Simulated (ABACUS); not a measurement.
The system is HgTe.

```
Hg Te
1.0
     0.00000    3.18000    3.18000
     3.18000    0.00000    3.18000
     3.18000    3.18000    0.00000
Hg Te
1 1
Direct
  0.00000 0.00000 0.00000
  0.50000 0.50000 0.50000
```

Measurements of this composition are mostly on another form, of space group No. 216.

- Program: ABACUS 3.10.1
- Task: single point
- Functional: PBE
- Potentials or basis: PseudoDojo NC SR 0.4.1 PBE standard
- Cutoff: 1129 eV
- Density cutoff: 4517 eV
- Basis: plane waves
- k mesh: 7 × 7 × 7
- Occupations: fermi-dirac, width 0.05 eV
- Spin: no spin polarisation

On this cell: pressure -3.7 GPa; largest force zero by symmetry; band gap on the k mesh none (metal or under the smearing width).

The same run follows on a disturbed copy (atoms moved at random, drawn with an rms of 0.05 Å):

```xyz
2
Lattice="0.0000 3.1800 3.1800 3.1800 0.0000 3.1800 3.1800 3.1800 0.0000" Properties=species:S:1:pos:R:3 pbc="T T T"
Hg    0.0923   -0.0104   -0.0021
Te    3.1737    3.1553    3.2190
```

Question: What does the disturbed cell give?

Answer: The energy (extrapolated to zero smearing) moves by +2.0 meV/atom; pressure -3.6 GPa; largest force 0.070 eV/Å; band gap on the k mesh none (metal or under the smearing width).

Forces in eV/Å, atoms in the order of the input:
```
Hg  -0.065 -0.008  0.024
Te   0.065  0.008 -0.024
```

Stress tensor (GPa, compression positive):
```
-3.46  0.00  0.01
 0.00 -3.73  0.00
 0.01  0.00 -3.69
```

Timing: of two timed runs behind this (PBE single point; inputs of 2 atoms), the shorter took 4 s of wall time and the longer 28 s, on 4 MPI ranks of AMD EPYC 9R45 (Zen 5). Launch command: `OMP_NUM_THREADS=1 mpirun -np 4 abacus > log`. The hosts were shared, so the times are rough.
